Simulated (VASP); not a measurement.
**TaRu under changes of volume**

One of the cells (15.509 Å³/atom); the others are scaled copies at fixed shape and fractional positions:

```
CELL_PARAMETERS angstrom
3.14200 0.00000 0.00000
0.00000 3.14200 0.00000
0.00000 0.00000 3.14200
ATOMIC_POSITIONS crystal
Ta 0.50000 0.50000 0.50000
Ru 0.00000 0.00000 0.00000
```

- Program: VASP 6.6.1
- Functional: PBEsol
- Potentials or basis: VASP PAW PBE potentials, release 64 (Ta_pv, Ru_pv)
- Cutoff: 520 eV
- k mesh: 8 × 8 × 8
- Occupations: fermi-dirac, width 0.05 eV
- Spin: no spin polarisation

```tsv
volume (Å³/atom)	energy over the lowest point (meV/atom)	pressure (GPa)
14.889	?	?
15.199	5.51	5.7
15.509	0.00	0.0
15.819	5.10	-5.2
16.130	19.74	-9.9
```

Question: What does the run at 14.889 Å³/atom give?

Answer: Energy over the lowest point 22.87 meV/atom; pressure 12.1 GPa.

Worked out: A Birch-Murnaghan fit of order 2 (a polynomial in V^(-2/3)) to the other rows has its minimum at 15.51 Å³/atom with B0 = V·E''(V) = 272 GPa. It gives 22.65 meV/atom at 14.889 Å³/atom, against the run's 22.87, and -dE/dV = 12.1 GPa, against 12.1.

Energies are extrapolated to zero smearing.

Caveats: the PAW data sets were made with another functional, which shifts forces and pressure a little.

Cost: 3 timed runs behind this (PBEsol equation of state; inputs of 2 atoms) took 5.9 to 6 s of wall time each, on one MPI rank of Intel Xeon 6975P-C (Granite Rapids). Launch command: `mpirun -np 1 vasp_std > vasp.out`. The hosts were shared with other jobs, which can slow a run.
